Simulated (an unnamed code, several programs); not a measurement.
NbSb2 (started from an entry of an open crystallographic database), relaxed with r2SCAN in the unnamed code (plane waves, PAW): space group C2/m (No. 12), monoclinic; a = 10.282 Å, b = 3.679 Å, c = 8.402 Å, β = 120.1° in the conventional setting, 22.91 Å³ an atom. Nb is surrounded by 8 Sb at 2.85–3.00 Å; Sb is surrounded by 3 Sb at 2.81–3.05 Å and 3 Nb at 2.85–2.91 Å; Sb is surrounded by 5 Nb at 2.93–3.00 Å and 3 Sb at 3.29–3.32 Å. The cell was then scaled with its shape and fractional coordinates held, which makes it stiffer than a relaxed compression. Calculated for a static, non-magnetic cell.

```
V (Å³/atom)  E (meV/atom)
     21.537         32.17
     22.224          7.59
     22.912          0.00
     24.286         25.78
```

Q: Pass a cubic E = c₀ + c₁u + c₂u² + c₃u³, with u = V − 22.740 Å³, through these points.

A: c₀ = 0.44, c₁ = -5.260, c₂ = 16.001, c₃ = -1.2907 (meV and Å³).

Q: Where is the minimum, and what bulk modulus follows?

A: dE/du = 0 at u = +0.168, so V₀ = 22.91 Å³. B = V₀ d²E/dV² = 22.91 × (2c₂ + 6c₃u) = 22.91 × 30.702 = 703 meV/Å³, and 1 meV/Å³ is 0.16022 GPa: 113 GPa. A third-order Birch-Murnaghan fit to all five points gives 22.91 Å³ and 111 GPa.

Q: Predict the energy and the pressure at the withheld volume, 23.599 Å³.

A: With u = +0.859: E ≈ 6.91 meV and P = −dE/dV ≈ -3.10 GPa. The run gives 6.80 meV and, from its stress, -3.08 GPa.

Time and hardware: 5 of the runs behind this (r2SCAN single point; inputs of 6 atoms) took 11 to 14 s of wall time each (median 13 s), on 2 threads of AMD EPYC 7R13 (Zen 3). Launch command: `dft run input.yaml --threads 2 --pin off --max-ram 3686MiB --backend cpu --events-out ev --progress --plain --runs-dir out`. The hosts were shared, so the times are rough. The unnamed code was a development build.
